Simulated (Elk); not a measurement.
An Elk run on YMg with settings drawn from a wide range, so not all are converged; totals and levels move with the basis, and no second program has checked them. All numbers below come from DFT, revPBE, all-electron APW+lo, Dirac cores, scalar-relativistic bands in Elk 11.2.3 with local patches. Elk's input is in atomic units.

Command: `OMP_NUM_THREADS=1 elk` The run took 39 s on 1 thread of Arm Neoverse V2, with other jobs on the host, peak memory 0.13 GiB.

```
tasks
  0
  110
  115
  10
  21

xctype
  21

rgkmax
  9

gmaxvr
  16

lmaxapw
  12

lmaxo
  8

lmaxi
  2

nrmtscf
  2

nempty
  6

epspot
  1e-05

epsengy
  1e-05

maxscl
  100

swidth
  0.001

stype
  3

lradstp
  2

mixtype
  1

hmaxvr
  4

tforce
  .false.

sppath
  './'

avec
  7.34623343008 0.00000000000 0.00000000000
  0.00000000000 7.34623343008 0.00000000000
  0.00000000000 0.00000000000 7.34623343008

atoms
  2
  'Y.in'
  1
  0.500000000000 0.500000000000 0.500000000000   0.000 0.000 0.000
  'Mg.in'
  1
  0.000000000000 0.000000000000 0.000000000000   0.000 0.000 0.000

ngridk
  5 5 5

wplot
  120 100 1
  -0.55 0.3

plot1d
  8 30
  0.0000000000 0.0000000000 0.0000000000
  0.0000000000 0.5000000000 0.0000000000
  0.5000000000 0.5000000000 0.0000000000
  0.0000000000 0.0000000000 0.0000000000
  0.5000000000 0.5000000000 0.5000000000
  0.0000000000 0.5000000000 0.0000000000
  0.5000000000 0.5000000000 0.5000000000
  0.5000000000 0.5000000000 0.0000000000
```

Muffin-tin radii in the species files: Mg 1.98, Y 2.34 bohr.

The cell comes from COD entry 1537659, which wasn't checked; take it as a given geometry. The listed cell was then made from it by scaling, straining or moving an atom.

Spin polarisation is left out, and whether a magnetic state lies lower isn't shown here.

Task: What does the run give?

Result: It converged; total energy -3586.3114 Ha, charge error 0.0000 e; sphere charges Y1 36.25, Mg2 10.28 e; gap none; Y1 core levels 1s 16856.5, 2s 2305.4, 2p1/2 2103.7, 2p3/2 2027.0, 3s 364.0, 3p1/2 289.8, 3p3/2 277.8, 3d3/2 147.5, 3d5/2 145.3 eV below the Fermi level; 22 SCF iterations.
